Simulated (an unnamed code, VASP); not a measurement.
Two plane-wave programs on Ag

Contents of INCAR:

```
SYSTEM = Ag
PREC = Accurate
ENCUT = 600
EDIFF = 1E-6
ISMEAR = -1
SIGMA = 0.1
LREAL = .False.
LASPH = .True.
NELM = 100
ALGO = Normal
ISIF = 3
LWAVE = .False.
LCHARG = .False.
GGA = B5
ALDAX = 1.0
AGGAX = 1.0
AGGAC = 1.0
ALDAC = 0.0
IBRION = 2
NSW = 80
EDIFFG = -0.01
```

The input KPOINTS:

```
regular mesh
0
Gamma
  13 13 13
  0 0 0
```

POSCAR

```
Ag
1.0
    0.0000000000      2.0431000000      2.0431000000
    2.0431000000      0.0000000000      2.0431000000
    2.0431000000      2.0431000000      0.0000000000
Ag
1
Direct
    0.0000000000      0.0000000000      0.0000000000
```

Input for the unnamed code:

```yaml
crystal:
  lattice:
    - [0.0, 2.0431, 2.0431]
    - [2.0431, 0.0, 2.0431]
    - [2.0431, 2.0431, 0.0]
  atoms:
    - { symbol: Ag, position: [0.0, 0.0, 0.0] }
hamiltonian:
  xc: blyp
  pseudopotentials:
    kind: paw
    paw:
      Ag: "pseudopotentials/Ag.paw"
basis:
  ecutwfc: 420
  fft_grid_basis: typed
kpoints:
  mp_grid: { grid: [13, 13, 13], shift: [0, 0, 0] }
magnetization:
  spin_polarized: false
scf:
  occupations: { method: fermi_dirac, width: 0.1 }
relax:
  max_steps: 60
  f_tol: 0.01
  cell: {}
```

Alike in both runs: task relaxation of cell and atoms; functional BLYP; k mesh 13 × 13 × 13; occupations fermi-dirac, width 0.1 eV; no spin polarisation.

|  | VASP | unnamed code |
| --- | --- | --- |
| version | VASP 6.6.1 | unnamed code |
| potentials or method | VASP PAW PBE potentials, release 64 (Ag) | plane waves (420 eV) with PAW, scalar-relativistic |
| plane-wave cutoff (eV) | 600 | 420 |
| valence electrons in the cell | 11 | 19 |

```tsv
	VASP	unnamed code	unnamed code less VASP
relaxed volume (Å³/atom)	19.30	19.30	-0.001
relaxed cell length with the largest relative difference (Å)	3.011	3.011	0.0000
energy change over the relaxation (meV/atom)	-75	-73	+1.8
```

The two sets of potentials don't hold the same shells in valence.

Caveats: the PAW data sets were made with another functional, which shifts forces and pressure a little (VASP); the volume moved by +13 % from the deposited cell, more than functionals usually miss. Zero-point motion and thermal expansion aren't in these numbers. BLYP gives volumes clearly too large for solids.
